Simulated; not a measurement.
NaF (Villiaumite): the effect of functional

Crystal: NaF (Villiaumite).

```
Na F
1.0
     0.00000    2.35053    2.35053
     2.35053    0.00000    2.35053
     2.35053    2.35053    0.00000
Na F
1 1
Direct
  0.00000 0.00000 0.00000
  0.50000 0.50000 0.50000
```

The cell isn't the ideal one: volume scaled by 1.04.

Alike in all runs:

- Program: an electronic-structure code
- Task: single point
- Potentials or basis: all-electron LAPW, scalar-relativistic
- Cutoff: 255 eV (chosen from the basis error)
- Basis error allowed: 0.001 eV/atom
- k mesh: 10 × 10 × 10
- Occupations: fermi-dirac, width 0.05 eV
- Spin: no spin polarisation

| functional | gap on the mesh (eV) | pressure (GPa) |
| --- | --- | --- |
| LDA | 5.74 | -5.8 |
| PBEsol | 5.95 | -2.0 |
| r2SCAN | ? | ? |

What does the run with functional r2SCAN give?

gap on the mesh 6.90 eV; pressure -3.2 GPa.

A k mesh can miss the band edges.

Runs at the PBE level aren't shown here.

Wall time of the runs with 2 atoms in the input: PBEsol single point, 4.6 s; LDA single point, 5 s; r2SCAN single point, 5.9 s. They ran on one thread of Intel Xeon Platinum 8259CL (Skylake/Cascade Lake). This isn't a like-for-like benchmark. The hosts were shared, and the program was a development build.
